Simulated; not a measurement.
The system is SrCo2As2.

```
CELL_PARAMETERS angstrom
-1.99076 1.99076 5.72436
1.99076 -1.99076 5.72436
1.99076 1.99076 -5.72436
ATOMIC_POSITIONS crystal
Sr 0.00000 0.00000 0.00000
As 0.64865 0.64865 0.00000
As 0.35135 0.35135 0.00000
Co 0.25000 0.75000 0.50000
Co 0.75000 0.25000 0.50000
```

The cell is a database's computed one.

```yaml
Program: an electronic-structure code
Task: relaxation of cell and atoms
Functional: PBE
Potentials_or_basis: built-in PAW
Cutoff: "420 eV (not typed: the program's choice for these potentials)"
k_mesh: 9 × 9 × 9
Occupations: fermi-dirac, width 0.05 eV
Spin: collinear spin, ferromagnetic start
Starting_moments: "[0.0, 0.0, 0.0, 2.0, 2.0] μB"
```

At the start: volume 18.15 Å³/atom.

Q: Where does the relaxation end?

A: It ends after 6 steps and the volume is 18.34 Å³/atom (+1.0 %); space group I4/mmm (No. 139, to 0.05 Å); moment 1.00 μB per cell.

Step by step:
```csv
step,energy change (eV),largest force (eV/Å),volume (Å³)
1,0.0000,0.5538,90.75
2,-0.0231,0.1685,90.88
3,-0.0272,0.0030,91.80
4,-0.0275,0.0132,91.68
5,-0.0276,0.0019,91.68
6,-0.0280,0.0020,91.68
```

Final structure:
```cif
data_structure
_symmetry_space_group_name_H-M 'P 1'
_symmetry_Int_Tables_number 1
_cell_length_a 6.4590
_cell_length_b 6.4590
_cell_length_c 6.4590
_cell_angle_alpha 144.205
_cell_angle_beta 144.205
_cell_angle_gamma 51.521
_cell_volume 91.68
loop_
_atom_site_label
_atom_site_type_symbol
_atom_site_fract_x
_atom_site_fract_y
_atom_site_fract_z
_atom_site_occupancy
Sr1 Sr 0.00000 0.00000 0.00000 1
As1 As 0.64538 0.64538 0.00000 1
As2 As 0.35462 0.35462 0.00000 1
Co1 Co 0.25000 0.75000 0.50000 1
Co2 Co 0.75000 0.25000 0.50000 1
```

Caveat: the plane-wave basis is chosen anew once the cell has moved, so the energies of steps on either side of that aren't comparable.

The PBE cell relaxation behind this (5 atoms in its input) took 1.9 min of wall time on 2 threads of Intel Xeon Platinum 8259CL (Skylake/Cascade Lake), with a peak memory of 0.78 GiB. Launch command: `dft run input.yaml --threads 2 --pin off --max-ram 5632MiB --backend cpu --events-out ev --progress --plain --runs-dir out`. The host was shared with other jobs. The program was a development build.
